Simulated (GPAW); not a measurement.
Input of a GPAW 26.7.0 run:

File run.py:

```python
from ase.filters import FrechetCellFilter
from ase.io import read, write
from ase.optimize import BFGS
from gpaw import GPAW, PW, setup_paths

setup_paths.insert(0, '.')

atoms = read('As.xyz')

calc = GPAW(mode=PW(600),
            xc='PBEsol',
            kpts={'size': (10, 10, 10), 'gamma': True},
            occupations={'name': 'fermi-dirac', 'width': 0.05},
            nbands=9,
            convergence={'density': 1e-05, 'forces': 0.0001},
            maxiter=150,
            txt='gpaw.txt')
atoms.calc = calc
opt = BFGS(FrechetCellFilter(atoms), trajectory='relax.traj', logfile='-')
done = opt.run(fmax=0.02, steps=60)
calc.write('gs.gpw')
write('result.traj', atoms)
print('Converged:', done)
print('Cell:', atoms.cell.cellpar().round(4))
print('Volume:', round(atoms.get_volume(), 4))
print(atoms.get_scaled_positions().round(5))
```

As.xyz

```xyz
1
Lattice="2.7036817444 0.0000000000 0.0000000000 0.0000000000 2.7036817444 0.0000000000 0.0000000000 0.0000000000 2.7036817444" Properties=species:S:1:pos:R:3 pbc="T T T"
As     1.3518408722      1.3518408722      1.3518408722
```

Potentials or basis: PAW data sets generated in the run's folder for this functional, pw.

Command:

```sh
$ gpaw-setup -f PBEsol As
$ OMP_NUM_THREADS=1 python run.py
```

Question: What does it give for the relaxed volume?

Answer: 19.43 Å³/atom.

Question: Predict the band gap on the k mesh.

Answer: None (metal or under the smearing width).

Question: What does it give for the space group after relaxing (to 0.05 Å)?

Answer: Pm-3m (No. 221).

Question: Estimate the relaxed cell.

Answer: a = 2.688 Å, b = 2.688 Å, c = 2.688 Å, α = 90.00°, β = 90.00°, γ = 90.00°.

Step by step:
```csv
step,energy change (eV),largest force (eV/Å),pressure (GPa),volume (Å³)
1,0.0000,0.0000,-1.48,19.76
2,-0.0011,0.0000,-0.80,19.61
3,-0.0015,0.0000,0.02,19.43
```

Caveat: the real-space grid changes only in steps as the cell moves.

Run time: the PBEsol cell relaxation behind this needed 11 s on one thread of Arm Neoverse V2. The host was shared, so the time is rough.
